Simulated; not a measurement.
**Rb4Sn2Au7: a short molecular-dynamics run**

Aim: set Rb4Sn2Au7 (a database structure, 13 atoms, not relaxed) in motion for 20 steps of 1 fs under a Nosé-Hoover thermostat at 300 K, and see how temperature, energy and positions respond.

All numbers below are computed with an electronic-structure code (DFT PBE, plane waves, PAW, scalar-relativistic, no spin polarisation).

**1. The starting structure**

The cell holds 13 atoms (Au7Rb4Sn2): a = 6.799 Å, b = 6.799 Å, c = 10.459 Å, α = 71.03°, β = 108.97°, γ = 120.00°.

Coordinates:

```xyz
13
Lattice="6.7993 0.0000 0.0000 -3.3996 5.8883 0.0000 -3.3996 1.9628 9.6942" Properties=species:S:1:pos:R:3 pbc="T T T"
Sn    0.0000    3.9255    3.4133
Sn    0.0000    3.9255    6.2809
Rb    3.3996    1.9628    4.2325
Rb   -3.3996    5.8883    5.4617
Au    0.0000    0.0000    0.0000
Au    2.0102    2.7650    7.4529
Au    0.0000    6.2467    7.4529
Au   -2.0102    2.7650    7.4529
Au   -2.0102    5.0861    2.2413
Au    2.0102    5.0861    2.2413
Au    0.0000    1.6044    2.2413
Rb    3.3996    1.9628    0.5274
Rb   -3.3996    5.8883    9.1668
```

**2. Molecular dynamics**

The input, input.yaml:

```yaml
crystal:
  lattice:
    - [6.79925045, 0.0, 0.0]
    - [-3.39962522, 5.88832361, -1.0e-07]
    - [-3.39962522, 1.9627747, 9.69417397]
  atoms:
    - { symbol: Sn, position: [0.4507, 0.5493, 0.3521] }
    - { symbol: Sn, position: [0.5493, 0.4507, 0.6479] }
    - { symbol: Rb, position: [0.8122, 0.1878, 0.4366] }
    - { symbol: Rb, position: [0.1878, 0.8122, 0.5634] }
    - { symbol: Au, position: [0.0, 0.0, 0.0] }
    - { symbol: Au, position: [0.7867, 0.2133, 0.7688] }
    - { symbol: Au, position: [0.7867, 0.8046, 0.7688] }
    - { symbol: Au, position: [0.1954, 0.2133, 0.7688] }
    - { symbol: Au, position: [0.2133, 0.7867, 0.2312] }
    - { symbol: Au, position: [0.8046, 0.7867, 0.2312] }
    - { symbol: Au, position: [0.2133, 0.1954, 0.2312] }
    - { symbol: Rb, position: [0.6848, 0.3152, 0.0544] }
    - { symbol: Rb, position: [0.3152, 0.6848, 0.9456] }
kpoints:
  mp_grid: { grid: [3, 3, 2] }
magnetization:
  spin_polarized: false
scf:
  occupations: { method: cold, width: 0.15 }
hamiltonian:
  pseudopotentials: { kind: paw }
  xc: pbe
basis:
  ecutwfc: 420
md:
  timestep: 1.0
  n_steps: 20
  ensemble: nvt_nose_hoover
  temperature: 300.0
  initial_velocities: maxwell_boltzmann
  seed: 845242
```

Command:

```bash
$ dft run input.yaml --threads 2 --pin off --max-ram 2560MiB --backend cpu --events-out ev --progress --plain --runs-dir out
```

Log (excerpt; [...] marks lines left out):

```text
Warning: md: disabling space-group detection — thermal motion breaks the input geometry's symmetry, so no spatial operation reduces the k-mesh or symmetrises the density; time reversal is kept, so that k and −k are solved as one point where they differ and the mesh holds both, and exact [...]
Warning: RAYON_NUM_THREADS=2 ignored (pool sized by the plan → 2); use --threads N
[...]
Pseudopotentials: kind: paw
Pseudopotential: Sn, paw, valence charge 14, recommended cutoff 420 eV (normal), Sn.paw
Pseudopotential: Rb, paw, valence charge 9, recommended cutoff 420 eV (normal), Rb.paw
Pseudopotential: Au, paw, valence charge 19, recommended cutoff 420 eV (normal), Au.paw
Functional definition: PBE
[...]
Crystal: 13 atoms, lattice volume = 388.118 Å³
Basis set: ecut = 420 eV, 7593 PW (Γ), exchange–correlation on 96×96×144 points (8 copies of the dense FFT grid, shifted against one another)
Bands: 119, of which v1, the nominal top of the filled ones, is band 99 counted from 1 (98 counted from 0)
Symmetry: 1 space group operations
k-points: 10 of 18 (time reversal used)
[...]
SCF iter   1: F=—  HF=-117167.601407 eV  |F-HF|=—  |Δ(HF+E_count)|=         —  Δρ=1.57e-3  dr2=1.03e-2  ethr=1.77e-3  ⟨swp⟩=7.8  Hψ=4931  notcnv=0  defer=2
[...]
md step     0: t =     0.00 fs  T =   300.0 K  F+E_penalty+E_count = -117167.60635388 eV  E_kin = 0.465336 eV  conserved = -117167.14101789 eV  (8 SCF iters)
[...]
md step     5: t =     5.00 fs  T =   298.1 K  F+E_penalty+E_count = -117167.60333754 eV  E_kin = 0.462321 eV  conserved = -117167.14101808 eV  (2 SCF iters)
[...]
md step     6: t =     6.00 fs  T =   297.3 K  F+E_penalty+E_count = -117167.60211512 eV  E_kin = 0.461100 eV  conserved = -117167.14101801 eV  (3 SCF iters)
SCF iter   1: F=—  HF=-117167.600688 eV  |F-HF|=—  |Δ(HF+E_count)|=         —  Δρ=4.71e-6  dr2=1.27e-7  ethr=2.64e-10  ⟨swp⟩=2.0  Hψ=1476  notcnv=0  defer=23
[...]
```

**3. More of the same log**

Output, continued (excerpt; [...] marks lines left out):

```text
[...]
SCF iter   2: F=-117167.600688 eV  HF=-117167.600688 eV  |F-HF|=4.96e-9  |Δ(HF+E_count)|=   1.55e-8  S|Δr|=    0.00e0  Δρ=9.65e-7  dr2=5.80e-9  ethr=6.60e-12  ⟨swp⟩=3.1  Hψ=4885  notcnv=0
[...]
md step     7: t =     7.00 fs  T =   296.4 K  F+E_penalty+E_count = -117167.60068839 eV  E_kin = 0.459676 eV  conserved = -117167.14101793 eV  (2 SCF iters)
[...]
md step    10: t =    10.00 fs  T =   292.8 K  F+E_penalty+E_count = -117167.59520129 eV  E_kin = 0.454204 eV  conserved = -117167.14101747 eV  (6 SCF iters)
[...]
md step    13: t =    13.00 fs  T =   288.2 K  F+E_penalty+E_count = -117167.58796039 eV  E_kin = 0.446998 eV  conserved = -117167.14101673 eV  (2 SCF iters)
[...]
md step    16: t =    16.00 fs  T =   282.5 K  F+E_penalty+E_count = -117167.57906383 eV  E_kin = 0.438168 eV  conserved = -117167.14101588 eV  (3 SCF iters)
[...]
Free energy (F): -117167.564848 eV
[...]
E sigma→0 (E₀):  -117167.569982 eV
Entropy (-TS):   0.015403 eV (1.185 meV/atom)
Fermi energy:    9.860514 eV
[...]
--- Forces (eV/Å), atoms counted from 1 ---
  atom   1  Sn     0.18961519     0.27698301     0.09233663
  atom   2  Sn    -0.17186602     0.01253028     0.12369751
  atom   3  Rb     0.02329452    -0.04079997     0.01561540
  atom   4  Rb     0.02850823     0.01118395     0.00854628
  atom   5  Au    -0.11757104    -0.12173822    -0.32676342
  atom   6  Au     0.23646440    -0.09246828    -0.01184620
  atom   7  Au    -0.01228601    -0.03818950    -0.13021579
  atom   8  Au     0.02727799     0.10350608    -0.20620583
[...]
--- MD trajectory: 20 steps, t = 0.0 → 20.0 fs ---
  final state: T = 273.4 K   F+E_penalty+E_count = -117167.56484826 eV   E_kin = 0.424113 eV
  conserved energy: peak-to-peak 3.594e-6 eV (2.765e-7 eV/atom) over 20.0 fs
```

It took 5.8 min on 2 threads of Arm Neoverse V1, shared host; peak memory 1.2 GiB.

**4. Frames and traces**

One step in 2; energies are changes from step 0; msd is the mean square displacement from the start, the centre of mass held:

| time (fs) | T (K) | potential energy change (meV/atom) | conserved energy change (meV/atom) | msd Rb (Å²) | msd Sn (Å²) | msd Au (Å²) |
| --- | --- | --- | --- | --- | --- | --- |
| 0.0 | 300 | 0.0 | 0.00 | 0.000 | 0.000 | 0.000 |
| 2.0 | 300 | 0.0 | 0.00 | 0.000 | 0.000 | 0.000 |
| 4.0 | 299 | 0.2 | 0.00 | 0.000 | 0.000 | 0.000 |
| 6.0 | 297 | 0.3 | 0.00 | 0.000 | 0.000 | 0.000 |
| 8.0 | 295 | 0.6 | 0.00 | 0.001 | 0.000 | 0.000 |
| 10.0 | 293 | 0.9 | 0.00 | 0.001 | 0.001 | 0.000 |
| 12.0 | 290 | 1.2 | 0.00 | 0.001 | 0.001 | 0.000 |
| 14.0 | 286 | 1.6 | 0.00 | 0.002 | 0.001 | 0.001 |
| 16.0 | 282 | 2.1 | 0.00 | 0.002 | 0.001 | 0.001 |
| 18.0 | 278 | 2.6 | 0.00 | 0.003 | 0.002 | 0.001 |
| 20.0 | 273 | 3.2 | 0.00 | 0.004 | 0.002 | 0.001 |

time (fs), T (K) and a bar:
```
      0.0        300 ##############################
      1.0        300 ##############################
      2.0        300 ##############################
      3.0        299 #############################
      4.0        299 #############################
      5.0        298 ############################
      6.0        297 ###########################
      7.0        296 ##########################
      8.0        295 #########################
      9.0        294 #######################
     10.0        293 ######################
     11.0        291 ####################
     12.0        290 ###################
     13.0        288 #################
     14.0        286 ###############
     15.0        284 ############
     16.0        282 ##########
     17.0        280 ########
     18.0        278 #####
     19.0        276 ###
     20.0        273
```

Pair distribution over the second half of the run:

| r (Å) | g Au–Au |
| --- | --- |
| 0.68 | 0.00 |
| 0.84 | 0.00 |
| 1.00 | 0.00 |
| 1.16 | 0.00 |
| 1.32 | 0.00 |
| 1.48 | 0.00 |
| 1.64 | 0.00 |
| 1.80 | 0.00 |
| 1.96 | 0.00 |
| 2.12 | 0.00 |
| 2.28 | 0.00 |
| 2.44 | 0.00 |
| 2.60 | 0.35 |
| 2.76 | 13.01 |

**5. Snapshots as a file**

Extended XYZ, with forces in eV/Å:

```xyz
13
Lattice="6.799 0.000 0.000 -3.400 5.888 0.000 -3.400 1.963 9.694" Properties=species:S:1:pos:R:3:forces:R:3 pbc="T T T" time_fs=2.0 T=300 dE=0.0006
Sn   -0.002    3.921    3.412   -0.025    0.056    0.130
Sn    0.002    3.927    6.277    0.027   -0.026   -0.109
Rb    3.395    1.966    4.230    0.005   -0.006    0.000
Rb   -3.404    5.889    5.462    0.000    0.003    0.003
Au    0.004    0.003    0.002   -0.012   -0.010   -0.034
Au    2.008    2.765    7.454    0.060   -0.030   -0.056
Au   -0.003    6.247    7.455   -0.034    0.026   -0.063
Au   -2.008    2.763    7.454   -0.038    0.024   -0.071
Au   -2.007    5.088    2.242   -0.053    0.019    0.061
Au    2.009    5.089    2.239    0.031   -0.040    0.072
Au    0.000    1.602    2.241    0.040   -0.021    0.062
Rb    3.403    1.958    0.521   -0.002    0.005   -0.002
Rb   -3.401    5.885    9.169    0.001    0.002    0.007
13
Lattice="6.799 0.000 0.000 -3.400 5.888 0.000 -3.400 1.963 9.694" Properties=species:S:1:pos:R:3:forces:R:3 pbc="T T T" time_fs=5.0 T=298 dE=0.0030
Sn   -0.004    3.913    3.410    0.016    0.094    0.125
Sn    0.004    3.929    6.272   -0.010   -0.019   -0.072
Rb    3.389    1.970    4.227    0.008   -0.012    0.003
Rb   -3.411    5.889    5.463    0.005    0.004    0.004
Au    0.010    0.007    0.006   -0.030   -0.027   -0.084
Au    2.005    2.766    7.455    0.093   -0.043   -0.045
Au   -0.007    6.248    7.459   -0.031    0.016   -0.075
Au   -2.006    2.761    7.456   -0.026    0.038   -0.094
Au   -2.003    5.090    2.244   -0.076    0.015    0.060
Au    2.006    5.094    2.236    0.008   -0.080    0.094
Au    0.000    1.598    2.241    0.047   -0.002    0.072
Rb    3.409    1.951    0.511   -0.008    0.013    0.013
Rb   -3.402    5.880    9.173    0.005    0.004    0.000
13
Lattice="6.799 0.000 0.000 -3.400 5.888 0.000 -3.400 1.963 9.694" Properties=species:S:1:pos:R:3:forces:R:3 pbc="T T T" time_fs=8.0 T=295 dE=0.0073
Sn   -0.006    3.906    3.407    0.055    0.132    0.119
Sn    0.006    3.932    6.267   -0.046   -0.012   -0.034
Rb    3.382    1.975    4.224    0.010   -0.018    0.006
Rb   -3.418    5.889    5.464    0.009    0.005    0.005
Au    0.016    0.010    0.009   -0.047   -0.044   -0.134
Au    2.002    2.767    7.456    0.125   -0.055   -0.036
Au   -0.011    6.249    7.463   -0.028    0.005   -0.086
Au   -2.003    2.759    7.457   -0.014    0.053   -0.117
Au   -1.998    5.092    2.245   -0.097    0.010    0.058
Au    2.004    5.098    2.234   -0.015   -0.120    0.117
Au    0.001    1.593    2.240    0.054    0.018    0.083
Rb    3.415    1.944    0.501   -0.014    0.022    0.027
Rb   -3.403    5.875    9.177    0.009    0.005   -0.006
13
Lattice="6.799 0.000 0.000 -3.400 5.888 0.000 -3.400 1.963 9.694" Properties=species:S:1:pos:R:3:forces:R:3 pbc="T T T" time_fs=10.0 T=293 dE=0.0112
Sn   -0.008    3.901    3.406    0.080    0.157    0.115
Sn    0.008    3.933    6.264   -0.069   -0.007   -0.008
Rb    3.378    1.977    4.222    0.012   -0.022    0.008
Rb   -3.423    5.889    5.465    0.013    0.006    0.005
Au    0.020    0.013    0.011   -0.059   -0.056   -0.168
Au    2.000    2.767    7.457    0.145   -0.062   -0.031
Au   -0.013    6.250    7.466   -0.026   -0.002   -0.093
Au   -2.002    2.758    7.459   -0.006    0.062   -0.132
Au   -1.995    5.094    2.246   -0.111    0.007    0.057
Au    2.002    5.101    2.232   -0.031   -0.146    0.131
Au    0.001    1.591    2.240    0.059    0.032    0.091
Rb    3.419    1.940    0.494   -0.018    0.027    0.036
Rb   -3.404    5.872    9.180    0.011    0.006   -0.011
13
Lattice="6.799 0.000 0.000 -3.400 5.888 0.000 -3.400 1.963 9.694" Properties=species:S:1:pos:R:3:forces:R:3 pbc="T T T" time_fs=12.0 T=290 dE=0.0158
Sn   -0.009    3.896    3.405    0.104    0.182    0.111
Sn    0.009    3.935    6.260   -0.091   -0.003    0.018
Rb    3.374    1.980    4.220    0.014   -0.026    0.009
Rb   -3.427    5.890    5.466    0.016    0.007    0.006
Au    0.024    0.016    0.013   -0.071   -0.069   -0.201
Au    1.998    2.768    7.457    0.165   -0.069   -0.026
Au   -0.016    6.251    7.468   -0.024   -0.010   -0.101
Au   -2.000    2.756    7.460    0.001    0.071   -0.147
Au   -1.992    5.095    2.247   -0.124    0.004    0.056
Au    2.001    5.104    2.230   -0.046   -0.173    0.145
Au    0.001    1.588    2.240    0.064    0.047    0.099
Rb    3.422    1.935    0.487   -0.022    0.033    0.046
Rb   -3.405    5.868    9.182    0.014    0.007   -0.015
13
Lattice="6.799 0.000 0.000 -3.400 5.888 0.000 -3.400 1.963 9.694" Properties=species:S:1:pos:R:3:forces:R:3 pbc="T T T" time_fs=15.0 T=284 dE=0.0241
Sn   -0.011    3.889    3.403    0.138    0.218    0.104
Sn    0.012    3.937    6.255   -0.123    0.003    0.057
Rb    3.367    1.985    4.217    0.018   -0.032    0.012
Rb   -3.434    5.890    5.467    0.021    0.009    0.007
Au    0.030    0.019    0.016   -0.089   -0.088   -0.249
Au    1.996    2.768    7.458    0.193   -0.079   -0.019
Au   -0.020    6.252    7.472   -0.020   -0.021   -0.112
Au   -1.997    2.754    7.461    0.012    0.084   -0.170
Au   -1.988    5.098    2.249   -0.142   -0.002    0.055
Au    1.998    5.109    2.227   -0.068   -0.212    0.165
Au    0.002    1.584    2.240    0.071    0.069    0.112
Rb    3.428    1.928    0.477   -0.029    0.041    0.061
Rb   -3.407    5.864    9.186    0.018    0.009   -0.022
13
Lattice="6.799 0.000 0.000 -3.400 5.888 0.000 -3.400 1.963 9.694" Properties=species:S:1:pos:R:3:forces:R:3 pbc="T T T" time_fs=18.0 T=278 dE=0.0341
Sn   -0.013    3.882    3.401    0.170    0.254    0.097
Sn    0.014    3.940    6.250   -0.153    0.009    0.097
Rb    3.361    1.989    4.214    0.021   -0.037    0.014
Rb   -3.441    5.890    5.468    0.025    0.010    0.008
Au    0.036    0.023    0.019   -0.106   -0.108   -0.296
Au    1.993    2.769    7.459    0.220   -0.087   -0.014
Au   -0.024    6.253    7.475   -0.016   -0.031   -0.123
Au   -1.995    2.752    7.463    0.021    0.096   -0.192
Au   -1.984    5.100    2.250   -0.158   -0.008    0.053
Au    1.996    5.113    2.225   -0.088   -0.250    0.183
Au    0.002    1.580    2.239    0.077    0.093    0.125
Rb    3.434    1.921    0.467   -0.035    0.049    0.075
Rb   -3.408    5.859    9.190    0.022    0.011   -0.028
13
Lattice="6.799 0.000 0.000 -3.400 5.888 0.000 -3.400 1.963 9.694" Properties=species:S:1:pos:R:3:forces:R:3 pbc="T T T" time_fs=20.0 T=273 dE=0.0415
Sn   -0.014    3.878    3.400    0.190    0.277    0.092
Sn    0.015    3.941    6.246   -0.172    0.013    0.124
Rb    3.357    1.992    4.211    0.023   -0.041    0.016
Rb   -3.446    5.891    5.468    0.029    0.011    0.009
Au    0.039    0.026    0.021   -0.118   -0.122   -0.327
Au    1.991    2.770    7.460    0.236   -0.092   -0.012
Au   -0.027    6.253    7.478   -0.012   -0.038   -0.130
Au   -1.993    2.750    7.464    0.027    0.104   -0.206
Au   -1.981    5.101    2.251   -0.169   -0.012    0.053
Au    1.994    5.116    2.223   -0.101   -0.274    0.195
Au    0.002    1.577    2.239    0.082    0.109    0.135
Rb    3.438    1.917    0.461   -0.040    0.054    0.085
Rb   -3.409    5.855    9.192    0.024    0.012   -0.032
```

**6. What came out**

```
                              quantity                            value
                                length                 20 steps of 1 fs
      temperature, first and last step                    300 and 273 K
              temperature, second half    mean 284 K, from 273 to 293 K
         potential energy, second half       +2 meV/atom from the start
largest change of the conserved energy                    0.00 meV/atom
 mean square displacement, second half  Rb 0.002, Sn 0.001, Au 0.001 Å²
```

**Reading.** Against a set 300 K the second half averages 284 K with a spread of 6 K (in equilibrium 13 atoms would scatter by about 71 K, over a far longer run). The conserved energy strays from its start by at most 0.00 meV/atom, under 0.1 % of the mean kinetic energy, which is good for a step of 1 fs. No atom gets farther than 0.09 Å from its start, with the drift of the whole removed, against a typical distance of 2.6 Å between sites at the start. A run of 20 fs with 13 atoms shows the motion but fixes no equilibrium value.
